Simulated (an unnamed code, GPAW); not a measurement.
This is a calculation of TiAu for the unnamed code. Atoms were shifted at random by some hundredths of an Å from the given cell, which wasn't relaxed again for these runs. The cell is a database's computed one, not the measured one.

input.yaml

```yaml
crystal:
  lattice:
    - [4.61507137, 0.0, 0.0]
    - [0.0, 2.9551944, 0.0]
    - [0.0, 0.0, 4.947513]
  atoms:
    - { symbol: Au, position: [0.76244, 0.507601, 0.681477] }
    - { symbol: Au, position: [0.251747, 0.502267, 0.326031] }
    - { symbol: Ti, position: [0.743621, -0.015947, 0.185961] }
    - { symbol: Ti, position: [0.254126, -0.012758, 0.82856] }
kpoints:
  mp_grid: { grid: [6, 9, 6] }
scf:
  occupations: { method: fermi_dirac, width: 0.05 }
hamiltonian:
  xc: pbesol
  pseudopotentials: { kind: all_electron, lapw: { basis_error: 0.001 } }
output:
  forces: true
  stress: true
  eigenvalues: true
  populations: true
```

Potentials or basis: all-electron LAPW, scalar-relativistic.

Launch:

```bash
$ dft run input.yaml --threads 2 --pin off --max-ram 8192MiB --backend cpu --events-out ev --progress --plain --runs-dir out
```

Translate it to GPAW 26.7.0 (ASE script). Potentials or basis there: PAW data sets generated for this functional, cutoff 600 eV.

As run (cutoffs and basis follow the program's own potentials, and thresholds, step limits or extra output files can differ):

File run.py:

```python
from ase import Atoms
from ase.dft.bandgap import bandgap
from ase.io import write
from ase.units import GPa
from gpaw import GPAW, PW, setup_paths

setup_paths.insert(0, '.')

atoms = Atoms(['Au', 'Au', 'Ti', 'Ti'],
              cell=[[4.61507137, 0.0, 0.0],
                    [0.0, 2.9551944, 0.0],
                    [0.0, 0.0, 4.947513]],
              scaled_positions=[[0.76244, 0.507601, 0.681477],
                                [0.251747, 0.502267, 0.326031],
                                [0.743621, -0.015947, 0.185961],
                                [0.254126, -0.012758, 0.82856]],
              pbc=True)

calc = GPAW(mode=PW(600),
            xc='PBEsol',
            kpts={'size': (6, 9, 6), 'gamma': True},
            occupations={'name': 'fermi-dirac', 'width': 0.05},
            nbands=43,
            convergence={'density': 1e-05, 'energy': 1e-05},
            maxiter=150,
            txt='gpaw.txt')
atoms.calc = calc
energy = atoms.get_potential_energy()
forces = atoms.get_forces()
stress = atoms.get_stress()
calc.write('gs.gpw')
write('result.traj', atoms)
print(f'Energy: {energy:.6f} eV')
print('Forces (eV/A):')
print(forces.round(4))
print('Stress (GPa):', (stress / GPa).round(3))
print('Fermi level:', round(calc.get_fermi_level(), 4), 'eV')
print(f'Gap: {bandgap(calc)[0]:.4f} eV, direct: {bandgap(calc, direct=True)[0]:.4f} eV')
```

Potentials or basis: PAW data sets generated in the run's folder for this functional, pw.

Run with:

```sh
$ gpaw-setup -f PBEsol Au Ti
$ OMP_NUM_THREADS=1 python run.py
```

Both were run:

|  | unnamed code | GPAW |
| --- | --- | --- |
| Pressure | -5.7 GPa | -4.9 GPa |
| Largest force | 0.498 eV/Å | 0.499 eV/Å |

Where the unnamed code's input types no cutoff or centring, it takes its own default and a Γ-centred mesh.

Pressure is positive in compression.

Wall time with 4 atoms in the input: PBEsol single point in the unnamed code, 4.8 min on 2 threads, on Arm Neoverse V2. The hosts were shared with other jobs. The unnamed code was a development build.
